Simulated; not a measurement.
**Substitutions in Ir**

These are results of DFT PBE, scalar-relativistic, plane waves, PAW, not measurements. Run with 420 eV cutoff, 18×18×18 k-mesh, Gaussian smearing of 0.10 eV, no spin polarisation.

The relaxed crystal:

```cif
data_structure
_symmetry_space_group_name_H-M 'P 1'
_symmetry_Int_Tables_number 1
_cell_length_a 2.7370
_cell_length_b 2.7370
_cell_length_c 2.7370
_cell_angle_alpha 60.000
_cell_angle_beta 60.000
_cell_angle_gamma 60.000
_cell_volume 14.50
loop_
_atom_site_label
_atom_site_type_symbol
_atom_site_fract_x
_atom_site_fract_y
_atom_site_fract_z
_atom_site_occupancy
Ir1 Ir 0.00000 0.00000 0.00000 1
```

Each substitution replaces an element on all its sites; cell and atoms are then relaxed within the symmetry of the start. The crystals needn't be the stable forms of their compositions. Lengths are those of the primitive cell. Mesh and smearing follow each crystal's size and gap, and all runs are without spin polarisation.

Spin-orbit coupling is left out, which matters for the bands and energies of heavy elements.

Task: Give the relaxed structure after Ir→Si.

Result:
```cif
data_structure
_symmetry_space_group_name_H-M 'P 1'
_symmetry_Int_Tables_number 1
_cell_length_a 2.7397
_cell_length_b 2.7397
_cell_length_c 2.7397
_cell_angle_alpha 60.000
_cell_angle_beta 60.000
_cell_angle_gamma 60.000
_cell_volume 14.54
loop_
_atom_site_label
_atom_site_type_symbol
_atom_site_fract_x
_atom_site_fract_y
_atom_site_fract_z
_atom_site_occupancy
Si1 Si 0.00000 0.00000 0.00000 1
```
Symmetry: Fm-3m, No. 225, cubic system. The conventional cell has a = 3.875 Å, b = 3.875 Å, c = 3.875 Å, α = 90.00°, β = 90.00°, γ = 90.00°. Around Si (site symmetry m-3m) lie 12 Si at 2.74 Å.

Task: Give the relaxed structure after Ir→Os.

Result:
```cif
data_structure
_symmetry_space_group_name_H-M 'P 1'
_symmetry_Int_Tables_number 1
_cell_length_a 2.7265
_cell_length_b 2.7265
_cell_length_c 2.7265
_cell_angle_alpha 60.000
_cell_angle_beta 60.000
_cell_angle_gamma 60.000
_cell_volume 14.33
loop_
_atom_site_label
_atom_site_type_symbol
_atom_site_fract_x
_atom_site_fract_y
_atom_site_fract_z
_atom_site_occupancy
Os1 Os 0.00000 0.00000 0.00000 1
```
The structure is cubic, space group Fm-3m (No. 225). The conventional cell has a = 3.856 Å, b = 3.856 Å, c = 3.856 Å, α = 90.00°, β = 90.00°, γ = 90.00°. Around Os (site symmetry m-3m) lie 12 Os at 2.73 Å.

Cost: 7 of the runs behind this (PBE cell relaxation) took 8.5 to 22 s of wall time each (median 15 s), on one thread of Arm Neoverse N1. Launch command: `dft run input.yaml --threads 1 --pin off --max-ram 1331MiB --backend cpu --events-out ev --progress --plain --runs-dir out`. The hosts were shared with other jobs. The program was a development build.
